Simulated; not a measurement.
## Point defect: O on a S site in GeS$_{2}$

The calculation used DFT PBE+D3(BJ), scalar-relativistic, plane waves, PAW. (420 eV cutoff, 2×2×2 k-mesh, shifted by half a step, Gaussian smearing of 0.01 eV, collinear spin in charge +1, -1 alone)

Host crystal, relaxed:

```yaml
crystal:
  lattice:
    - [3.48580, 0.00000, 0.00000]
    - [0.00000, 3.48580, 0.00000]
    - [0.00000, 0.00000, 10.84329]
  atoms:
    - { symbol: Ge, position: [0.00000, 0.00000, 0.50000] }
    - { symbol: Ge, position: [0.50000, 0.50000, 0.00000] }
    - { symbol: S, position: [0.00000, 0.50000, 0.86866] }
    - { symbol: S, position: [0.00000, 0.50000, 0.36866] }
    - { symbol: S, position: [0.50000, 0.00000, 0.63134] }
    - { symbol: S, position: [0.50000, 0.00000, 0.13134] }
```

Supercell of 48 atoms, rows in host cell vectors: 2 -2 0; 2 2 0; 0 0 1. Atoms relax at the host's cell, keeping the symmetry that the supercell leaves at the site. The cell is small, so energies carry finite-size errors of tenths of an eV. The host's Kohn–Sham gap is 1.05 eV. Atoms are taken from and returned to the elements' standard states. Charged cells are corrected for image charges with the computed static dielectric tensor (mean 9.5) and aligned with the host's potential at far atoms (alignment terms reach 0.25 eV; the program doubts the alignment in some charges, where it is up to 0.25 eV). No band-filling term is added, and the Fermi level counts from the host's valence band top.

Starting moments were lost in some runs.

Defect: O on a S site at (0.000, 0.500, 0.869) of the host cell.

Problem. What is the formation energy of the neutral defect?

Solution. -1.48 eV.

Problem. Does the neutral defect carry a moment, and how do its surroundings relax?

Solution. The neutral run had no spin polarisation, so a moment wasn't tested. The nearest neighbours before are 2 Ge at 2.25 Å; after relaxation the atoms near the site are 2 Ge at 1.82 Å; the largest move is 0.64 Å.

Problem. Charges +1, 0, -1 were computed. Which is stable where in the gap?

Solution. Among the charges computed the stable one is 0 at the valence band top and stays so across the gap. In charge +1, -1 the extra carrier would gain by moving to a band edge of the host, so it isn't bound in the gap. In charge -1 the cell has partly filled bands: a level of the defect may be part filled, the carrier may sit in the host's bands, or levels may cross between the k points, so transitions that involve it are doubtful. Levels between neighbouring charges: (+1/0) -0.11 eV, (0/-1) 1.40 eV.

Wall times with 48 atoms in the input, where recorded: PBE+D3(BJ) single point, 16 s on 4 threads of Arm Neoverse N1; PBE+D3(BJ) relaxation (3 runs), 2.1 to 3.6 min each on 4 threads (processor not recorded). Launch command: `dft run input.yaml --threads 4 --pin off --max-ram 6144MiB --backend cpu --events-out ev --progress --plain --runs-dir out`. This isn't a like-for-like benchmark. Some machines were shared, so the times are rough. The program was a development build.
